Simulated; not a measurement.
**Cd$_{2}$Hg: strain energy, fitted**

Cd$_{2}$Hg, I4/mmm, a = 4.035 Å, c = 8.807 Å. The structure is a Materials Project entry; whether it is the stable form wasn't checked. The program: PBE, PAW, 420 eV, Γ-centred 10×10×4 mesh on 6 atoms, Gaussian smearing 0.10 eV; no spin polarisation. Series: equal strain along all axes, cell held, atoms relaxed; x is the strain in per cent. y is the free energy over the unstrained cell, V0 = 23.901 Å³/atom.

```tsv
x (%)	y (meV/atom)
-4.5	?
-3.0	28.15
-1.5	6.27
0.0	0.00
1.5	5.74
3.0	20.58
4.5	41.60
```

Fit y = c2 x² + c3 x³ to the other rows, turn c2 into a modulus, and predict the missing energy.

Least squares on the rows shown. y = 2.6986 x² − 0.14257 x³. In eV per unit strain² c2 is 26.99; the stiffness is B for this strain (E = 9/2 B V0 ε², shape held): 2 × 26.99 × 160.2 / (9 × 23.901) = 40 GPa. The unstrained cell keeps some stress along the strain, worth a slope of 0.19 meV/atom per %, which the form leaves out. At x = -4.5 the fit asked for gives 67.64 meV/atom. The run gave 69.62 meV/atom, so the fit is 1.98 meV/atom too low, 2.8 % of the span of the series, against an rms of 0.16 meV/atom on the fitted rows. The row lies outside the fitted range. With a term in x⁴ added, a fit to the same known rows predicts 67.14 meV/atom, further off still.

Spin–orbit coupling is left out, which can shift energies with elements as heavy as these.

Wall time of the runs with 6 atoms in the input, where recorded: PBE single point, 23 s; PBE relaxation (6 runs), 28 to 40 s each. They ran on one thread (processor not recorded). Each time covers all that its run computed. The program was a development build.
